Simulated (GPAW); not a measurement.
The system is MgB2.

```
Mg B
1.0
     3.08500    0.00000    0.00000
    -1.54250    2.67169    0.00000
     0.00000    0.00000    3.52300
Mg B
1 2
Direct
  0.00000 0.00000 0.00000
  0.66667 0.33333 0.50000
  0.33333 0.66667 0.50000
```

```yaml
Program: GPAW 26.7.0
Task: relaxation of cell and atoms
Functional: PBE
Dispersion: D4
Potentials_or_basis: GPAW PAW data sets (gpaw-data 1.2.1)
Cutoff: 800 eV
Basis: pw
k_mesh: 7 × 7 × 5
Occupations: fermi-dirac, width 0.05 eV
Spin: no spin polarisation
```

At the start: pressure -5.4 GPa; volume 9.68 Å³/atom.

Task: How do energy, volume and symmetry change on relaxing?

Result: Over 12 steps the energy falls by 5.8 meV/atom and the volume is 9.32 Å³/atom (-3.7 %); space group P6/mmm (No. 191, to 0.05 Å).

The path:
| step | energy change (eV) | largest force (eV/Å) | pressure (GPa) | volume (Å³) |
| --- | --- | --- | --- | --- |
| 1 | 0.0000 | 0.0000 | -5.38 | 29.04 |
| 2 | -0.0029 | 0.0000 | -4.92 | 28.94 |
| 3 | -0.0077 | 0.0000 | -4.03 | 28.76 |
| 4 | -0.0127 | 0.0000 | -2.77 | 28.52 |
| 5 | -0.0161 | 0.0000 | -1.23 | 28.23 |
| 6 | -0.0168 | 0.0000 | 0.43 | 27.92 |
| 7 | -0.0169 | 0.0000 | 0.41 | 27.92 |
| 8 | -0.0169 | 0.0000 | 0.39 | 27.93 |
| 9 | -0.0170 | 0.0000 | 0.35 | 27.93 |
| 10 | -0.0171 | 0.0000 | 0.29 | 27.94 |
| 11 | -0.0172 | 0.0000 | 0.23 | 27.95 |
| 12 | -0.0174 | 0.0000 | 0.16 | 27.95 |

Final structure:
```
CELL_PARAMETERS angstrom
3.05083 0.00000 0.00000
-1.52541 2.64210 0.00000
0.00000 0.00000 3.46809
ATOMIC_POSITIONS crystal
Mg 0.00000 0.00000 0.00000
B 0.66667 0.33333 0.50000
B 0.33333 0.66667 0.50000
```

Caveat: the real-space grid changes only in steps as the cell moves; pairwise dispersion overbinds metals, which lowers pressure and volume.

Timing: a run of the PBE+D4 cell relaxation behind this (3 atoms in its input) needed 2.9 min (wall time) on one thread of Arm Neoverse V1. The host was shared with other jobs, which can slow a run.
